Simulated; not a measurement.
Crystal: CaHI.

```xyz
6
Lattice="4.0710 0.0000 0.0000 0.0000 4.0710 0.0000 0.0000 0.0000 8.9410" Properties=species:S:1:pos:R:3 pbc="T T T"
I     2.0355    0.0000    2.9058
I     0.0000    2.0355    6.0352
Ca    2.0355    0.0000    7.5104
Ca    0.0000    2.0355    1.4306
H     2.0355    2.0355    0.0000
H     0.0000    0.0000    0.0000
```

Base run:

* Program: an electronic-structure code
* Functional: LDA
* Potentials or basis: built-in PAW
* Cutoff: 420 eV (not typed: the program's choice for these potentials)
* k mesh: 7 × 7 × 3
* Occupations: fermi-dirac, width 0.05 eV
* Spin: no spin polarisation

Its results: band gap on the k mesh 3.18 eV, indirect (least direct gap 3.21 eV); pressure -4.2 GPa; largest force 0.825 eV/Å.

The run is repeated on the same cell with these changes: functional from LDA to PBE. What comes out?

Band gap on the k mesh 3.36 eV, indirect (least direct gap 3.39 eV); pressure -1.1 GPa; largest force 0.916 eV/Å.

PBE binds less tightly than LDA, so the same cell stands under more pressure.

Caveats: spin-orbit coupling is left out, which moves the levels of the heavy elements; the k mesh misses the band edges, so the gap on the mesh is wider than the one along the path (some runs); the PAW data sets come from PBE, with cores solved anew for the run's functional, which leaves a small shift of forces and pressure (some runs).

Wall time of the runs with 6 atoms in the input: PBE band structure, 32 s; LDA band structure, 46 s. They ran on 2 threads of Intel Xeon at 2.5 GHz (Skylake/Cascade Lake). The times give a sense of scale, and aren't a controlled comparison. The hosts were shared, so the times are rough. The program was a development build.
